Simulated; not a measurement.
Input, command and steps of a relaxation.

```yaml
crystal:
  lattice:
    - [1.7317678696, 0.9998366457, 5.7495626938]
    - [-1.7317678696, 0.9998366457, 5.7495626938]
    - [0.0, -1.9996732914, 5.7495626938]
  atoms:
    - { symbol: Ni, position: [0.0, 0.0, 0.0], spin: 1.62 }
    - { symbol: Cl, position: [0.2571175339, 0.2571175339, 0.2571175339], spin: 0.23 }
    - { symbol: Cl, position: [0.7428824661, 0.7428824661, 0.7428824661], spin: 0.23 }
basis:
  ecutwfc: 420
kpoints:
  mp_grid: { grid: [9, 9, 9] }
hamiltonian:
  xc: pbe
  dispersion: d3bj
scf:
  occupations: { method: gaussian, width: 0.02 }
output:
  forces: true
  stress: true
  eigenvalues: true
  populations: true
magnetization:
  spin_polarized: true
relax:
  adjacent_minimum: "off"
  f_tol: 0.008
  max_steps: 50
  cell: { stress_tol: 0.08, p_target: -1.0 }
```

```bash
dft run input.yaml --threads 1 --pin off --max-ram 1331MiB --backend cpu --events-out ev --progress --plain --runs-dir out
```

Level of theory: DFT PBE+D3(BJ), scalar-relativistic, plane waves, PAW.

Of 6 frames 6 are shown, positions in Å and forces in eV/Å; the SCF threshold varies from step to step. Steps run on the plane waves of an earlier cell, with a Pulay correction in the pressure. The basis is chosen afresh for the last frame, the zero of the energies, and at times for earlier ones too; energy and pressure step there, also at an unchanged geometry. The relaxation lowers the enthalpy F + PV at the target pressure, so the free energy itself can rise.

```xyz
3
Lattice="1.7318 0.9998 5.7496 -1.7318 0.9998 5.7496 0.0000 -1.9997 5.7496" Properties=species:S:1:pos:R:3:forces:R:3 pbc="T T T" step=1 free_energy_over_end_meV_per_atom=-4.97 pressure_GPa=-0.61
Ni    0.0000    0.0000    0.0000    0.0000    0.0000    0.0000
Cl    0.0000    0.0000    4.4349    0.0000    0.0000    0.0695
Cl    0.0000    0.0000   12.8137    0.0000    0.0000   -0.0695
3
Lattice="1.7429 1.0062 5.8739 -1.7429 1.0062 5.8739 0.0000 -2.0125 5.8739" Properties=species:S:1:pos:R:3:forces:R:3 pbc="T T T" step=2 free_energy_over_end_meV_per_atom=-2.37 pressure_GPa=-0.71
Ni    0.0000    0.0000    0.0000    0.0000    0.0000    0.0000
Cl    0.0000    0.0000    4.5808    0.0000    0.0000   -0.0764
Cl    0.0000    0.0000   13.0408    0.0000    0.0000    0.0764
3
Lattice="1.7400 1.0046 5.9311 -1.7400 1.0046 5.9311 0.0000 -2.0092 5.9311" Properties=species:S:1:pos:R:3:forces:R:3 pbc="T T T" step=3 free_energy_over_end_meV_per_atom=-2.16 pressure_GPa=-0.82
Ni    0.0000    0.0000    0.0000    0.0000    0.0000    0.0000
Cl    0.0000    0.0000    4.6299    0.0000    0.0000   -0.0348
Cl    0.0000    0.0000   13.1635    0.0000    0.0000    0.0348
3
Lattice="1.7379 1.0034 6.0332 -1.7379 1.0034 6.0332 0.0000 -2.0068 6.0332" Properties=species:S:1:pos:R:3:forces:R:3 pbc="T T T" step=4 free_energy_over_end_meV_per_atom=-0.63 pressure_GPa=-1.00
Ni    0.0000    0.0000    0.0000    0.0000    0.0000    0.0000
Cl    0.0000    0.0000    4.7237    0.0000    0.0000    0.0067
Cl    0.0000    0.0000   13.3760    0.0000    0.0000   -0.0067
3
Lattice="1.7377 1.0033 6.0735 -1.7377 1.0033 6.0735 0.0000 -2.0066 6.0735" Properties=species:S:1:pos:R:3:forces:R:3 pbc="T T T" step=5 free_energy_over_end_meV_per_atom=0.19 pressure_GPa=-1.00
Ni    0.0000    0.0000    0.0000    0.0000    0.0000    0.0000
Cl    0.0000    0.0000    4.7636    0.0000    0.0000    0.0040
Cl    0.0000    0.0000   13.4569    0.0000    0.0000   -0.0040
3
Lattice="1.7377 1.0033 6.0735 -1.7377 1.0033 6.0735 0.0000 -2.0066 6.0735" Properties=species:S:1:pos:R:3:forces:R:3 pbc="T T T" step=6 free_energy_over_end_meV_per_atom=0.00 pressure_GPa=-1.00
Ni    0.0000    0.0000    0.0000    0.0000    0.0000    0.0000
Cl    0.0000    0.0000    4.7636    0.0000    0.0000    0.0040
Cl    0.0000    0.0000   13.4569    0.0000    0.0000   -0.0040
```

The cell holds one magnetic atom, so it can only be ferromagnetic; an antiferromagnetic order may lie lower. An atom lies near a switch of its D3 coefficient C6 between reference coordination numbers, so the dispersion energy changes steeply there and can make or shift the minimum.

The run behind this (3 atoms in its input) took 34 s on one thread (processor not recorded). The program was a development build.
